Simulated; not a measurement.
# SnTe: the effect of functional

SnTe:

```
Te Sn
1.0
     0.00000    3.56234    3.56234
     3.56234    0.00000    3.56234
     3.56234    3.56234    0.00000
Te Sn
1 1
Direct
  0.25000 0.25000 0.25000
  0.00000 0.00000 0.00000
```

Measurements of this composition are mostly on another form, of space group No. 225.

The cell isn't the ideal one: volume scaled by 0.96.

Alike in all runs:

| Property | Result |
| --- | --- |
| Program | unnamed code |
| Task | single point |
| Potentials or basis | all-electron LAPW, scalar-relativistic |
| Cutoff | 196 eV (chosen from the basis error) |
| Basis error allowed | 0.001 eV/atom |
| k mesh | 7 × 7 × 7 |
| Occupations | fermi-dirac, width 0.05 eV |
| Spin | no spin polarisation |

```tsv
functional	gap on the mesh (eV)	pressure (GPa)
LDA	0.17	-1.3
PBEsol	0.19	-0.4
r2SCAN	?	?
```

Task: What does the run with functional r2SCAN give?

Result: gap on the mesh 0.30 eV; pressure 0.5 GPa.

Caveats: spin-orbit coupling is left out, which moves the levels of the heavy elements; an odd mesh through Γ misses points on the zone boundary, where band edges often lie.

Runs at the PBE level aren't shown here.

Wall-clock times with 2 atoms in the input: PBEsol single point, 11 s; LDA single point, 11 s; r2SCAN single point, 15 s. They ran on one thread of Intel Xeon Platinum 8375C (Ice Lake). Each time covers all that its run computed. The hosts were shared, and the program was a development build.
